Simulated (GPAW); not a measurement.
# Cd2SeS (P3m1) in GPAW: convergence with bands over the usual count

Aim: find how far bands over the usual count must go before the results for Cd2SeS settle, at PBE. This setting moves, with any that are tied to it; all else stays.

Program: GPAW 26.7.0. These are calculated values, not measurements. Logs are shortened: lines on timing, memory, paths and dates and some standing lists are left out, and cuts for length are marked. The log counts tension as positive stress, the text compression.

## Step 1: Starting point

The structure is trigonal, space group P3m1 (No. 156). Conventional cell: a = 4.298 Å, b = 4.298 Å, c = 7.008 Å, α = 90.00°, β = 90.00°, γ = 120.00°. Around Cd (site symmetry 3m) lie 3 S at 2.60 Å and 1 Se at 2.69 Å. Cd (site symmetry 3m) has 1 S at 2.58 Å and 3 Se at 2.66 Å as nearest neighbours. Se (site symmetry 3m) has 4 Cd at 2.66 to 2.69 Å as nearest neighbours. S (site symmetry 3m) has 4 Cd at 2.58 to 2.60 Å as nearest neighbours.

The cell comes from a database or a generator and needn't be the stable form of this composition.

## Step 2: With bands over the usual count 0.72

Input file run.py:

```python
from ase import Atoms
from ase.dft.bandgap import bandgap
from ase.io import write
from ase.units import GPa
from gpaw import GPAW, PW

atoms = Atoms(['Cd', 'Cd', 'Se', 'S'],
              cell=[[4.2976524075, 0.0, 0.0],
                    [-2.1488262038, 3.7218761616, 0.0],
                    [0.0, 0.0, 7.0078730001]],
              scaled_positions=[[0.3333333333, 0.6666666667, 0.009644],
                                [0.0, 0.0, 0.490227],
                                [0.3333333333, 0.6666666667, 0.625746],
                                [0.0, 0.0, 0.122382]],
              pbc=True)

calc = GPAW(mode=PW(600),
            xc='PBE',
            kpts={'size': (5, 5, 3), 'gamma': True},
            occupations={'name': 'fermi-dirac', 'width': 0.05},
            nbands=22,
            convergence={'density': 1e-05, 'energy': 1e-05},
            maxiter=100,
            txt='gpaw.txt')
atoms.calc = calc
energy = atoms.get_potential_energy()
forces = atoms.get_forces()
stress = atoms.get_stress()
calc.write('gs.gpw')
write('result.traj', atoms)
print(f'Energy: {energy:.6f} eV')
print('Forces (eV/A):')
print(forces.round(4))
print('Stress (GPa):', (stress / GPa).round(3))
print('Fermi level:', round(calc.get_fermi_level(), 4), 'eV')
print(f'Gap: {bandgap(calc)[0]:.4f} eV, direct: {bandgap(calc, direct=True)[0]:.4f} eV')
```

Potentials or basis: GPAW PAW data sets (gpaw-data 1.2.1), pw.

Started as:

```
$ OMP_NUM_THREADS=1 python run.py
```

Wall time 15 s (1 thread of Arm Neoverse V2, shared host); peak memory 0.19 GiB.

What came out:

```
Free energy            : -11.9959 eV
Pressure               : -0.5 GPa
Largest force          : 0.040 eV/Å
Band gap on the k mesh : 0.67 eV, direct
```

## Step 3: With bands over the usual count 0.8

run.py: that of step 2 with these lines changed.

```diff
@@ -20,3 +20,3 @@
             occupations={'name': 'fermi-dirac', 'width': 0.05},
-            nbands=22,
+            nbands=25,
             convergence={'density': 1e-05, 'energy': 1e-05},
```

Potentials or basis: GPAW PAW data sets (gpaw-data 1.2.1), pw.

Started as:

```
$ OMP_NUM_THREADS=1 python run.py
```

Wall time 17 s (1 thread of Arm Neoverse V2, shared host); peak memory 0.19 GiB.

The run converged. Its results:

- Free energy: -11.9959 eV
- Pressure: -0.5 GPa
- Largest force: 0.040 eV/Å
- Band gap on the k mesh: 0.67 eV, direct

## Step 4: With bands over the usual count 0.9

run.py: that of step 3 with these lines changed.

```diff
@@ -20,3 +20,3 @@
             occupations={'name': 'fermi-dirac', 'width': 0.05},
-            nbands=25,
+            nbands=28,
             convergence={'density': 1e-05, 'energy': 1e-05},
```

Started as:

```
$ OMP_NUM_THREADS=1 python run.py
```

Wall time 19 s (1 thread of Arm Neoverse V2, shared host); peak memory 0.2 GiB.

Results (log left out):

| Quantity | Value |
| --- | --- |
| Free energy | -11.9959 eV |
| Pressure | -0.5 GPa |
| Largest force | 0.040 eV/Å |
| Band gap on the k mesh | 0.67 eV, direct |

## Step 5: With bands over the usual count 1

run.py: that of step 4 with these lines changed.

```diff
@@ -20,3 +20,3 @@
             occupations={'name': 'fermi-dirac', 'width': 0.05},
-            nbands=28,
+            nbands=31,
             convergence={'density': 1e-05, 'energy': 1e-05},
```

Started as:

```
$ OMP_NUM_THREADS=1 python run.py
```

Run time: 21 s. Hardware: 1 thread of Arm Neoverse V2, shared host; peak memory 0.2 GiB.

The run converged. Its results:

| Property | Result |
| --- | --- |
| Free energy | -11.9959 eV |
| Pressure | -0.5 GPa |
| Largest force | 0.041 eV/Å |
| Band gap on the k mesh | 0.67 eV, direct |

## Step 6: With bands over the usual count 1.3

run.py: that of step 5 with these lines changed.

```diff
@@ -20,3 +20,3 @@
             occupations={'name': 'fermi-dirac', 'width': 0.05},
-            nbands=31,
+            nbands=40,
             convergence={'density': 1e-05, 'energy': 1e-05},
```

Potentials or basis: GPAW PAW data sets (gpaw-data 1.2.1), pw.

Started as:

```
$ OMP_NUM_THREADS=1 python run.py
```

Run time: 26 s. Hardware: 1 thread of Arm Neoverse V2, shared host; peak memory 0.21 GiB.

The run converged. Its results:

```
Free energy            : -11.9959 eV
Pressure               : -0.5 GPa
Largest force          : 0.040 eV/Å
Band gap on the k mesh : 0.67 eV, direct
```

## Step 7: With bands over the usual count 1.7

run.py: that of step 6 with these lines changed.

```diff
@@ -20,3 +20,3 @@
             occupations={'name': 'fermi-dirac', 'width': 0.05},
-            nbands=40,
+            nbands=52,
             convergence={'density': 1e-05, 'energy': 1e-05},
```

Started as:

```
$ OMP_NUM_THREADS=1 python run.py
```

It took 34 s on 1 thread of Arm Neoverse V2, shared host; peak memory 0.22 GiB.

It converged, with:

```yaml
Free_energy: -11.9959 eV
Pressure: -0.5 GPa
Largest_force: 0.041 eV/Å
Band_gap_on_the_k_mesh: 0.67 eV, direct
```

## Step 8: With bands over the usual count 2.5

run.py: that of step 7 with these lines changed.

```diff
@@ -20,3 +20,3 @@
             occupations={'name': 'fermi-dirac', 'width': 0.05},
-            nbands=52,
+            nbands=77,
             convergence={'density': 1e-05, 'energy': 1e-05},
```

Potentials or basis: GPAW PAW data sets (gpaw-data 1.2.1), pw.

Started as:

```
$ OMP_NUM_THREADS=1 python run.py
```

gpaw.txt:

```text
__  _  _
 | _ |_)|_||  |
 |__||  | ||/\| - 26.7.0

Input parameters:
  mode=PW(ecut=600.0),
  convergence={'density': 1e-05, 'energy': 1e-05},
  kpts=MonkhorstPack(size=(5, 5, 3), gamma=True),
  maxiter=100,
  nbands=77,
  occupations=Occupations(name='fermi-dirac', width=0.05),
  xc=XC(name='PBE')

Diagonalizing LCAO Hamiltonian
Converting LCAO to pw mode

         Se

       Cd

       S Cd

Atoms  # Å, Bohr magnetons
|   | symbol |         x |        y |        z |    initial magnetic moments |
|---|--------|-----------|----------|----------|-----------------------------|
| 0 |     Cd | -0.000000 | 2.481251 | 0.067584 | ( 0.0000,  0.0000,  0.0000) |
| 1 |     Cd |  0.000000 | 0.000000 | 3.435449 | ( 0.0000,  0.0000,  0.0000) |
| 2 |     Se | -0.000000 | 2.481251 | 4.385148 | ( 0.0000,  0.0000,  0.0000) |
| 3 |      S |  0.000000 | 0.000000 | 0.857638 | ( 0.0000,  0.0000,  0.0000) |

Unit cell  # Å
| periodic |         x |        y |        z |  lengths |     angles |
|----------|-----------|----------|----------|----------|------------|
|      yes |  4.297652 | 0.000000 | 0.000000 | 4.297652 |  90.000000 |
|      yes | -2.148826 | 3.721876 | 0.000000 | 4.297652 |  90.000000 |
|      yes |  0.000000 | 0.000000 | 7.007873 | 7.007873 | 120.000000 |

Number of symmetries: 6
Symmetry operations  # r_c * U_cc + t_c -> r_c
|   | kind |            matrix            |
|---|------|------------------------------|
| 0 |  σ   |  1, 1, 0,  0,-1, 0,  0, 0, 1 |
| 1 |  E   |  1, 0, 0,  0, 1, 0,  0, 0, 1 |
| 2 |  C3  |  0, 1, 0, -1,-1, 0,  0, 0, 1 |
| 3 |  σ   |  0,-1, 0, -1, 0, 0,  0, 0, 1 |
| 4 |  σ   | -1, 0, 0,  1, 1, 0,  0, 0, 1 |
| 5 |  C3  | -1,-1, 0,  1, 0, 0,  0, 0, 1 |

BZ-sampling:
  Number of BZ points: 75
  Number of IBZ points: 12

  Monkhorst-Pack size: [5, 5, 3]
  Monkhorst-Pack shift: [0, 0, 0]

K-points  # in reciprocal-cell coordinates
|     |                                coordinates |     weight |
|-----|--------------------------------------------|------------|
|   0 | (  0.00000000,   0.00000000,   0.00000000) | 0.01333333 |
|   1 | (  0.00000000,   0.00000000,   0.33333333) | 0.02666667 |
|   2 | (  0.20000000,   0.00000000,  -0.33333333) | 0.08000000 |
|   3 | (  0.20000000,   0.00000000,   0.00000000) | 0.08000000 |
|   4 | (  0.20000000,   0.00000000,   0.33333333) | 0.08000000 |
|   5 | (  0.40000000,  -0.20000000,   0.00000000) | 0.08000000 |
|   6 | (  0.40000000,  -0.20000000,   0.33333333) | 0.16000000 |
|   7 | (  0.40000000,   0.00000000,  -0.33333333) | 0.08000000 |
|   8 | (  0.40000000,   0.00000000,   0.00000000) | 0.08000000 |
|   9 | (  0.40000000,   0.00000000,   0.33333333) | 0.08000000 |
| ... |                                            |            |
|  11 | (  0.40000000,   0.40000000,   0.33333333) | 0.16000000 |

Plane wave coefficients: 3789
Cutoff: 600.0 eV

Spin-components: 1 (collinear spins)
Bands:           77
Projectors:      22
Spin-degeneracy: 2
Datatype:        complex128

Parallelization:
  kpt:    1
  domain: 1
  band:   1

Density:
  Valence electrons: 36.0
  Components: 1
  Grid points: [25 25 40]
  Charge: 0.0  # |e|

Potential:
  Grid points: [25 25 40]

species:
  Cd:
    name:    Cadmium
    Z:       48.0
    valence: 12
    core:    36
    charge:  0.0  # [|e|]
    compensation charges:
      type: gauss
      rc: 0.38  # [Å]
      lmax: 2
    cutoffs:
      filter: 2.12  # [Å]
      core: 2.62  # [Å]
    projectors
    | kind |    occ | energy [eV] | rcut [Å] |
    |------|--------|-------------|----------|
    |   5s |  2.000 |      -5.655 |    1.191 |
    |   5p |  0.000 |      -1.186 |    1.228 |
    |   4d | 10.000 |     -11.739 |    1.164 |
    |    s |        |      21.556 |    1.191 |
    |    p |        |      26.026 |    1.228 |
    |    d |        |      15.473 |    1.164 |

    Using partial waves for Cd as LCAO basis

  Se:
    name:    Selenium
    Z:       34.0
    valence: 6
    core:    28
    charge:  0.0  # [|e|]
    compensation charges:
      type: gauss
      rc: 0.27  # [Å]
      lmax: 2
    cutoffs:
      filter: 1.77  # [Å]
      core: 2.67  # [Å]
    projectors
    | kind |    occ | energy [eV] | rcut [Å] |
    |------|--------|-------------|----------|
    |   4s |  2.000 |     -17.277 |    0.847 |
    |   4p |  4.000 |      -6.512 |    1.005 |
    |    s |        |       9.935 |    0.847 |
    |    p |        |      20.699 |    1.005 |
    |    d |        |       0.000 |    0.847 |

    Using partial waves for Se as LCAO basis

  S:
    name:    Sulfur
    Z:       16.0
    valence: 6
    core:    10
    charge:  0.0  # [|e|]
    compensation charges:
      type: gauss
      rc: 0.24  # [Å]
      lmax: 2
    cutoffs:
      filter: 1.77  # [Å]
      core: 1.66  # [Å]
    projectors
    | kind |    occ | energy [eV] | rcut [Å] |
    |------|--------|-------------|----------|
    |   3s |  2.000 |     -17.254 |    0.974 |
    |   3p |  4.000 |      -7.008 |    0.979 |
    |    s |        |       9.957 |    0.974 |
    |    p |        |      20.203 |    0.979 |
    |    d |        |       0.000 |    0.900 |

    Using partial waves for S as LCAO basis

Reference energy: -381307.388701  # eV

eigensolver:
  PPCG
  Converge bands: occupied
  niter=2

density mixing:
  MSR1-Mixer
  Pratt-step length: 0.05
  Maximum mixing coefficient: 0.75
  Old densities: 10
  SVD Regularization: 0.005
  Good broyden scale: 1.0
  Trust region scale: 1.0
  Backstep threshold: 4.0
  History deletion threshold: 6.0
  Fourier metric: weight=20.0, sigma=0.015

occupation numbers:
  Fermi-Dirac:
    width: 0.0500  # eV

poisson solver:
  ecut: 4800.0  # eV

xc functional:
  name: PBE with 2 nearest neighbor stencil

convergence criteria:
- Maximum integral of absolute [dens]ity change: 1e-05 electrons / valence electron
- Maximum [total energy] change in last 3 cyles: 1e-05 eV / valence electron
- Maximum integral of absolute [eigenst]ate change: 4e-08 eV^2 / valence electron
maximum number of iterations: 100

SCF iterations
|iter     | |      energy | eigst |  dens |
|---------|-|-------------|-------|-------|
|iter:   1| |  -12.606905 | +0.38 |       |
|iter:   2| |  -12.691378 | -1.52 | -1.14 |
|iter:   3| |  -12.176614 | -2.16 | -1.18 |
|iter:   4| |  -12.011716 | -3.49 | -1.46 |
|iter:   5| |  -11.997323 | -3.81 | -1.74 |
|iter:   6| |  -11.996067 | -4.75 | -2.30 |
|iter:   7| |  -11.995840 | -5.41 | -2.75 |
|iter:   8| |  -11.995846c| -6.93 | -3.46 |
|iter:   9| |  -11.995849c| -7.81c| -3.80 |
|iter:  10| |  -11.995849c| -8.23c| -4.14 |
|iter:  11| |  -11.995849c| -8.52c| -5.05c|

Converged in 11 steps
Energy contributions relative to reference atoms: (reference = -381307.388701)

Energy contributions:
  Kinetic:          32.425067
  Coulomb:         -29.944817
  Zero:              0.201105
  External:          0.000000
  Xc:              -14.677184
  Entropy:          -0.000040
  Spinorbit:         0.000000
  ----------------------------
  Free energy:     -11.995869
  Extrapolated:    -11.995849

dipole moment: (-16.452186, -22.708800, -24.392513)  # |e|*Ang

Fermi level: 3.482
Eigenvalues  # (at kpt = [0.000, 0.000, 0.000])
| band index |      eig [eV] | occ [0-2] |
|------------|---------------|-----------|
|          0 |        -9.146 |     2.000 |
|        ... |               |           |
|         10 |        -4.170 |     2.000 |
|         11 |        -3.926 |     2.000 |
|         12 |        -1.043 |     2.000 |
|         13 |         2.244 |     2.000 |
|         14 |         2.244 |     2.000 |
|         15 |         2.960 |     2.000 |
[... 8 lines left out ...]
|         24 |        10.233 |     0.000 |
|         25 |        10.500 |     0.000 |
|        ... |               |           |
|         76 |        38.485 |     0.000 |

Gap: 0.670 eV
Transition (v -> c):
  (s=0, k=0, n=17, [0.00, 0.00, 0.00]) -> (s=0, k=0, n=18, [0.00, 0.00, 0.00])
No difference between direct/indirect transitions

Forces  # eV/Ang
|        x |        y |        z |
|----------|----------|----------|
| -0.00000 | -0.00000 |  0.02543 |  # Cd   0
|  0.00000 |  0.00000 | -0.04060 |  # Cd   1
|  0.00000 |  0.00000 |  0.02078 |  # Se   2
| -0.00000 |  0.00000 | -0.00553 |  # S    3

Stress tensor  # eV/Ang^3
|         x |         y |         z |
|-----------|-----------|-----------|
|  0.002974 |  0.000000 | -0.000000 |
|  0.000000 |  0.002974 | -0.000000 |
| -0.000000 | -0.000000 |  0.003131 |

# Writing to gs.gpw (mode='')
```

stdout:

```text
Energy: -11.995849 eV
Forces (eV/A):
[[-0.     -0.      0.0254]
 [ 0.      0.     -0.0406]
 [ 0.      0.      0.0208]
 [-0.      0.     -0.0055]]
Stress (GPa): [ 0.477  0.477  0.502 -0.    -0.     0.   ]
Fermi level: 3.4825 eV
Gap: 0.6698 eV, direct: 0.6698 eV
```

Wall time 55 s (1 thread of Arm Neoverse V2, shared host); peak memory 0.24 GiB.

Results:

```yaml
Free_energy: -11.9959 eV
Pressure: -0.5 GPa
Largest_force: 0.041 eV/Å
Band_gap_on_the_k_mesh: 0.67 eV, direct
```

## Step 9: Summary

| bands over the usual count | energy less the tightest run, at zero smearing (meV/atom) | SCF cycles | CPU time (s) | peak memory (GiB) |
| --- | --- | --- | --- | --- |
| 0.72 | 0.00 | 11 | 15 | 0.19 |
| 0.8 | 0.00 | 11 | 17 | 0.19 |
| 0.9 | 0.00 | 11 | 19 | 0.2 |
| 1 | 0.00 | 11 | 21 | 0.2 |
| 1.3 | 0.00 | 11 | 26 | 0.21 |
| 1.7 | 0.00 | 11 | 34 | 0.22 |
| 2.5 | 0.00 | 11 | 55 | 0.24 |

Against the tightest run, the energy stays within 1 meV/atom from 0.72 on. The tightest run that finished is the yardstick and may itself not be fully converged.
